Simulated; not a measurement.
Structures of SiTe$_{2}$: which is lowest?

Plane-wave DFT with scalar-relativistic PAW potentials, cutoff 420 eV, Γ-centred meshes chosen by cell and gap, Gaussian smearing with energies taken to zero width. Every cell was relaxed (cell and atoms) in a run of its own, within the symmetry of its start. Functional: LDA.

Relaxed structures (starts from databases or built by putting these elements on another compound's sites):
A. R32, 9 atoms in the computed cell, a = 11.101 Å, c = 11.454 Å; sites (symmetry × multiplicity) Si .2 × 9, Te .2 × 9 + .2 × 9; start: built
B. Pnnm, 6 atoms in the computed cell, a = 5.327 Å, b = 7.455 Å, c = 3.852 Å; sites (symmetry × multiplicity) Te ..m × 4, Si ..2/m × 2; start: built

Task: Rank them by energy. Could pressure change the order?

Result:
| structure | group | E − E(lowest) (meV/atom) | V (Å³/atom) | gap on mesh (eV) |
| --- | --- | --- | --- | --- |
| B | Pnnm | 0.0 | 25.49 | 0.00 |
| A | R32 | 95 | 45.27 | 0.00 |

B is lowest, 95 meV/atom under A. The lowest is also the densest of these, so pressure wouldn't bring one of the others in at first order. Other structures may lie lower than all of these, and vibrations aren't counted.

Spin-orbit coupling is left out, which matters for the bands of heavy elements.

Time and hardware: of two timed runs behind this (LDA cell relaxation; inputs of 6 to 9 atoms), the shorter needed 2.6 min of wall time and the longer 5.8 min, on 1 to 2 threads of Arm Neoverse V2 or virtual AMD Turin (Zen 5). The hosts were shared with other jobs. The program was a development build.
